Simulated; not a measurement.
Take a crystal in which F has been replaced by Br on all its sites, with the cell rescaled by a rough guess (in some cases also distorted within its space group) and nothing relaxed:

```
CELL_PARAMETERS angstrom
5.62242 0.00000 0.00000
0.00000 5.62242 0.00000
0.00000 0.00000 5.62242
ATOMIC_POSITIONS crystal
Cs 0.00000 0.00000 0.00000
Hg 0.50000 0.50000 0.50000
Br 0.00000 0.50000 0.50000
Br 0.50000 0.00000 0.50000
Br 0.50000 0.50000 0.00000
```

Method: DFT PBEsol, scalar-relativistic, plane waves, PAW.

Cutoff 420 eV; k points 6×6×6 on the computed 5-atom cell (Γ-centred); Gaussian smearing, width 0.10 eV; no spin polarisation.

What pressure does the cell carry?

The pressure is -1.2 GPa (positive in compression), so the cell would contract.

Is it a metal on this mesh?

Yes, a band crosses the Fermi level.

What is its energy against the elements in their standard states?

-1.002 eV/atom at this unrelaxed geometry, with the elements in the same functional.

Spin-orbit coupling is left out, which matters for the bands of heavy elements.

Symmetry holds off the tilts and polar distortions that many cubic perovskites undergo. Closed-shell ions balance this formula, so the missing gap can be the error of a semilocal functional.

Timing: 4 timed runs behind this took 1.7 to 8 s of wall time each, on 1 to 4 threads (processor not recorded). For example: PBEsol single point, 3.9 s on one thread. The program was a development build.
